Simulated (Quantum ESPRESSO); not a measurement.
RuN: zone-centre phonons under several settings

```
CELL_PARAMETERS angstrom
0.00000 2.28214 2.28214
2.28214 0.00000 2.28214
2.28214 2.28214 0.00000
ATOMIC_POSITIONS crystal
Ru 0.00000 0.00000 0.00000
N 0.25000 0.25000 0.25000
```

The cell comes from a database or a generator and needn't be the stable form of this composition.

All runs used Quantum ESPRESSO 7.5; k mesh 8 × 8 × 8; relaxed cell; no spin polarisation; cutoff 612 eV; occupations cold, width 0.2 eV.

| level | potentials | volume (Å³/atom) | lowest optical mode without the field (cm⁻¹) |
| --- | --- | --- | --- |
| LDA | GBRV 1.5 LDA | 11.17 | 553 |
| PBE | GBRV 1.5 PBE | ? | ? |
| PBEsol | GBRV 1.5 PBEsol | 11.36 | 536 |
| PW91 | GBRV 1.5 PBE | 11.75 | 503 |
| AM05 | GBRV 1.5 PBE | 11.35 | 537 |
| WC | GBRV 1.5 PBE | 11.45 | 530 |
| vdW-DF-cx | GBRV 1.5 PBE | 11.48 | 526 |

Question: What stands in the row left open?

Answer: Volume 11.73 Å³/atom; lowest optical mode without the field 503 cm⁻¹.

Caveats: the mesh is thin for the phonons of a metal; the potentials were made for another functional, which shifts forces and pressure (some runs).

For the row left open. Caveat: the mesh is thin for the phonons of a metal.

Wall time of the runs: PW91 phonon run, 2.4 min; PBE phonon run, 2.4 min; LDA phonon run, 2.4 min; WC phonon run, 2.5 min; AM05 phonon run, 2.5 min; PBEsol phonon run, 2.5 min; vdW-DF-cx phonon run, 6.8 min. They ran on one thread of Arm Neoverse V1. Each time covers all that its run computed. The hosts were shared with other jobs.
